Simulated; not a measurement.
Task: Write an input for a full relaxation of cell and atoms of FeI2 with PBE (scalar-relativistic), a cutoff of 420 eV (density cutoff 4 times that), a Γ-centred 10×10×6 mesh and Gaussian smearing of 0.05 eV, with collinear spin, starting moments 4.00, 0.00, 0.00 μB on the atoms in order. Stop at forces under 0.01 eV/Å and stress under 0.04 GPa, or after 60 steps. Forces, stress and eigenvalues are wanted, and also Löwdin populations. The structure:
```
CELL_PARAMETERS angstrom
4.0534208823 0.0000000000 0.0000000000
-2.0267104412 3.5103654564 0.0000000000
0.0000000000 0.0000000000 6.7724254139
ATOMIC_POSITIONS crystal
Fe 0.0000000000 0.0000000000 0.0000000000
I 0.3333333333 0.6666666667 0.2500000000
I 0.6666666667 0.3333333333 0.7500000000
```

Result: 
```yaml
crystal:
  lattice:
    - [4.0534208823, 0.0, 0.0]
    - [-2.0267104412, 3.5103654564, 0.0]
    - [0.0, 0.0, 6.7724254139]
  atoms:
    - { symbol: Fe, position: [0.0, 0.0, 0.0], spin: 4.0 }
    - { symbol: I, position: [0.3333333333, 0.6666666667, 0.25] }
    - { symbol: I, position: [0.6666666667, 0.3333333333, 0.75] }
basis:
  ecutwfc: 420
  ecutrho_ratio: 4
kpoints:
  mp_grid: { grid: [10, 10, 6] }
hamiltonian:
  xc: pbe
scf:
  occupations: { method: gaussian, width: 0.05 }
output:
  forces: true
  stress: true
  eigenvalues: true
  populations: true
magnetization:
  spin_polarized: true
relax:
  f_tol: 0.01
  max_steps: 60
  cell: { stress_tol: 0.04 }
```

Launched as:
```sh
dft run input.yaml --threads 4 --pin off --max-ram 7168MiB --backend cpu --events-out ev --progress --plain --runs-dir out
```

Run as written, it has 50 valence electrons, 2125 plane waves at Γ (in the final cell), 12 symmetry operations and 72 irreducible k-points; it took 136 SCF iterations in all. Run time: 120 s on 4 threads of Intel(R) Xeon(R) Platinum 8488C (Sapphire Rapids) (shared host), peak memory 0.77 GiB.

The chain of runs began from a cell as deposited in COD, expanded in volume. Of that entry: the entry's cell lengths or inner coordinates differ somewhat from later room-temperature determinations. The relaxation kept the space group but changed the cell's proportions, one axis by 10 % at equal volume, so the results may not describe the measured structure. The database's entry of this formula in the relaxed cell's space group, P-3m1, has axes of 4.040 × 4.040 × 6.750 Å and 31.80 Å³/atom (1963), the relaxed one 4.023 × 4.023 × 7.758 Å and 36.25.
